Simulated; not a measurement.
Zn2SeS (R3m) from a database structure at its r2SCAN geometry, run in a PAW code at 3 levels of theory. No magnetic order and no zero-point or thermal motion.

The LDA input:
```yaml
crystal:
  lattice:
    - [1.9539220138, 1.1280974006, 6.3872668806]
    - [-1.9539220138, 1.1280974006, 6.3872668806]
    - [0.0, -2.2561948013, 6.3872668806]
  atoms:
    - { symbol: Zn, position: [0.0037738626, 0.0037738626, 0.0037738626] }
    - { symbol: Zn, position: [0.4963944497, 0.4963944497, 0.4963944497] }
    - { symbol: Se, position: [0.624441102, 0.624441102, 0.624441102] }
    - { symbol: S, position: [0.1253895859, 0.1253895859, 0.1253895859] }
kpoints:
  mp_grid: { grid: [8, 8, 8] }
  band_path:
    path:
      - [0.0, 0.0, 0.0]
      - [-0.5, -0.5, -0.5]
      - [-0.5, -0.1874622838, -0.8125377162]
      - [-0.1874622838, 0.1874622838, -0.5]
      - [0.0, 0.0, -0.5]
      - [0.0, 0.3437311419, -0.3437311419]
      - [-0.3437311419, 0.0, -0.6562688581]
      - [-0.5, 0.0, -0.5]
    npoints: 1
hamiltonian:
  xc: lda
scf:
  occupations: { method: fixed }
  n_extra_bands: 5
output:
  forces: true
  stress: true
  eigenvalues: true
```

Main results, then, where recorded, the levels near the gap in eV from the Fermi energy (columns number the bands from 0), one row a point of the path (Γ, T, H₂, H₀, L, S₀, S₂, F):
```
Crystal: 4 atoms, lattice volume = 84.473 Å³
Symmetry: 6 space group operations
Space group: R3m (ITA 160)
```
```
Basis set: ecut = 420 eV, 1701 PW (Γ), FFT grids on a1−a3, a2−a3, a3
k-points: 65 of 512 (time reversal used)
SCF 1 converged in 8 iterations: F = -12748.187591 eV  dr2 = 2.16e-8
Free energy (F): -12748.187591 eV
Fermi energy:    6.240749 eV
--- Forces (eV/Å), atoms counted from 1 ---
  atom   1  Zn      0.00000      0.00000    -0.00032
  atom   2  Zn      0.00000      0.00000      0.00178
  atom   3  Se      0.00000      0.00000      0.02340
  atom   4  S       0.00000      0.00000    -0.02486
--- Stress (GPa, compression-positive) ---
       -3.646800       0.000000       0.000000
        0.000000      -3.646800       0.000000
        0.000000       0.000000      -3.657743
  P = ⅓ Tr σ = -3.6504 GPa (-36.504 kbar)
```
```tsv
band_20	band_21	band_22	band_23	band_24	band_25
-0.195	0.000	0.000	1.244	2.628	5.768
-1.019	-0.245	-0.245	2.500	3.018	6.106
-2.960	-1.985	-1.698	3.913	3.978	5.492
-2.960	-1.985	-1.698	3.913	3.978	5.492
-2.533	-2.098	-1.447	3.490	3.914	5.355
-2.899	-2.045	-1.706	3.717	4.624	5.279
-2.899	-2.045	-1.706	3.717	4.624	5.279
-2.416	-1.031	-0.956	2.537	2.822	3.442
```

With LDA the gap is 1.24 eV and direct, at Γ.

**Question.** In the first input these blocks are replaced (the band path and keys that only write files left aside):
```yaml
hamiltonian:
  xc: pbe
scf:
  occupations: { method: fixed }
  n_extra_bands: 10
magnetization:
  noncollinear: true
  spin_orbit: true
```
What comes out?

**Answer.**
```
Basis set: ecut = 420 eV, 1701 PW (Γ), FFT grids on a1−a2, a2, −a2+a3
k-points: 65 of 512 (time reversal used)
SCF 1 converged in 11 iterations: F = -13012.505588 eV  dr2 = 3.40e-8
Free energy (F): -13012.505588 eV
Fermi energy:    6.660925 eV
--- Forces (eV/Å), atoms counted from 1 ---
  atom   1  Zn      0.00000      0.00000      0.02381
  atom   2  Zn      0.00000      0.00000    -0.02007
  atom   3  Se      0.00000      0.00000    -0.02290
  atom   4  S       0.00000      0.00000      0.01916
--- Stress (GPa, compression-positive) ---
        2.200006       0.000000       0.000000
        0.000000       2.200006       0.000000
        0.000000       0.000000       2.221808
  P = ⅓ Tr σ = 2.2073 GPa (22.073 kbar)
```
```tsv
band_40	band_41	band_42	band_43	band_44	band_45	band_46	band_47	band_48	band_49	band_50	band_51
-0.393	-0.393	-0.137	-0.137	0.000	0.000	1.376	1.376	2.722	2.722	5.697	5.697
-1.119	-1.119	-0.470	-0.470	-0.225	-0.225	2.586	2.586	3.106	3.106	6.140	6.140
-3.069	-2.981	-2.101	-2.076	-1.799	-1.770	3.957	3.972	4.018	4.036	5.502	5.521
-3.069	-2.981	-2.101	-2.076	-1.799	-1.770	3.957	3.972	4.018	4.036	5.502	5.521
-2.601	-2.601	-2.203	-2.203	-1.536	-1.536	3.556	3.556	3.960	3.960	5.368	5.368
-3.007	-2.923	-2.157	-2.130	-1.808	-1.781	3.769	3.778	4.627	4.675	5.311	5.323
-3.007	-2.923	-2.157	-2.130	-1.808	-1.781	3.769	3.778	4.627	4.675	5.311	5.323
-2.496	-2.496	-1.186	-1.186	-1.013	-1.013	2.624	2.624	2.901	2.901	3.487	3.487
```
PBE+SOC gives a direct gap of 1.38 eV at Γ. The mean pressure at these positions is +2.21 GPa, compression counted positive.

r2SCAN. Against the first input these blocks differ (the band path and keys that only write files left aside):
```yaml
hamiltonian:
  xc: r2scan
```

```
Basis set: ecut = 500 eV, 2135 PW (Γ), FFT grids on a1−a3, a2−a3, a3
k-points: 65 of 512 (time reversal used)
SCF 1 converged in 9 iterations: F = -13038.898136 eV  dr2 = 2.54e-8
Free energy (F): -13038.898136 eV
Fermi energy:    6.258973 eV
--- Forces (eV/Å), atoms counted from 1 ---
  atom   1  Zn      0.00000      0.00000      0.00028
  atom   2  Zn      0.00000      0.00000    -0.00079
  atom   3  Se      0.00000      0.00000      0.00025
  atom   4  S       0.00000      0.00000      0.00025
--- Stress (GPa, compression-positive) ---
       -0.006792       0.000000       0.000000
        0.000000      -0.006792       0.000000
        0.000000       0.000000      -0.005452
  P = ⅓ Tr σ = -0.0063 GPa (-0.063 kbar)
```
```tsv
band_20	band_21	band_22	band_23	band_24	band_25
-0.203	0.000	0.000	2.035	3.347	6.386
-1.048	-0.240	-0.240	3.196	3.768	6.771
-2.959	-2.016	-1.719	4.503	4.558	6.095
-2.959	-2.016	-1.719	4.503	4.558	6.095
-2.522	-2.142	-1.462	4.075	4.509	5.938
-2.898	-2.072	-1.729	4.294	5.251	5.838
-2.898	-2.072	-1.729	4.294	5.251	5.838
-2.461	-1.052	-0.972	3.211	3.366	4.005
```

r2SCAN gives a direct gap of 2.04 eV at Γ. The mean stress is close to zero (-0.01 GPa).

Totals of different functionals, or with and without spin-orbit coupling, can't be compared.

Only the levels marked +SOC include spin-orbit coupling.

Cost: 6 timed runs behind this (inputs of 4 atoms) took 19 s to 2.4 min of wall time each (median 60 s), on 2 threads of Arm Neoverse N1. Of these: LDA single point, 19 s; PBE band structure, 23 s; r2SCAN single point, 44 s; PBE relaxation, 77 s; r2SCAN relaxation, 2.4 min. Launch command: `dft run input.yaml --threads 2 --pin off --max-ram 2211MiB --backend cpu --events-out ev --progress --plain --runs-dir out`. The times give a sense of scale, and aren't a controlled comparison. The hosts were shared, so the times are rough. The program was a development build.
